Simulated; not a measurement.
# BaCO3: moving C off its site

BaCO3, R3m, a = 5.376 Å, c = 9.000 Å (as given, not relaxed at this level: -4.9 GPa, forces to 0.22 eV/Å). The structure is a Materials Project entry; whether it is the stable form wasn't checked. The program: LDA, PAW, 420 eV, Γ-centred 6×6×6 mesh on 5 atoms, Gaussian smearing 0.05 eV; no spin polarisation.

```xyz
5
Lattice="2.6879 1.5519 2.9999 -2.6879 1.5519 2.9999 0.0000 -3.1038 2.9999" Properties=species:S:1:pos:R:3 pbc="T T T"
Ba    0.0000    0.0000    0.2464
C     0.0000    0.0000    4.2061
O    -1.1177   -0.6453    4.1797
O     1.1177   -0.6453    4.1797
O     0.0000    1.2906    4.1797
```

Atom 2 (C) moves by x along the unit vector (0.707, 0.707, 0.000), with its periodic images; all else is held. y is the free energy of the cell over the start, F the force along the path summed over the moved atoms.

| x (Å) | y (meV) | F (eV/Å) |
| --- | --- | --- |
| -0.200 | ? | ? |
| -0.150 | 858.3 | 12.61 |
| -0.100 | 357.9 | 7.59 |
| -0.050 | 84.6 | 3.47 |
| 0.000 | 0.0 | 0.00 |
| 0.050 | 77.1 | -3.02 |
| 0.100 | 296.9 | -5.73 |
| 0.150 | 646.6 | -8.23 |
| 0.175 | 867.3 | -9.42 |
| 0.200 | 1117.3 | -10.58 |

**Question.** Fit y = c2 x² + c3 x³ + c4 x⁴ to the energies of the other rows, give the force constant, and predict energy and force of the missing row.

**Answer.** Least squares on the rows shown. y = 32378 x² − 31362 x³ + 46055 x⁴. The force constant is 2 c2 = 64.8 eV/Å², for the cell as given, at -4.9 GPa (for all images moving together, not for a lone atom). The force −dy/dx at the missing row is 18.19 eV/Å (computed 18.89). At x = -0.200 the fit asked for gives 1619.7 meV. The run gave 1639.7 meV, so the fit is 20.0 meV too low, 1.2 % of the span of the series, against an rms of 0.8 meV on the fitted rows. The row lies outside the fitted range. With a term in x⁵ added, a fit to the same known rows predicts 1636.8 meV, so most of the miss is curvature that the known rows already hold.

Run times: 10 of the runs behind this (LDA single point; inputs of 5 atoms) took 1.8 to 6.6 s of wall time each (median 6.4 s), on one thread (processor not recorded). The program was a development build.
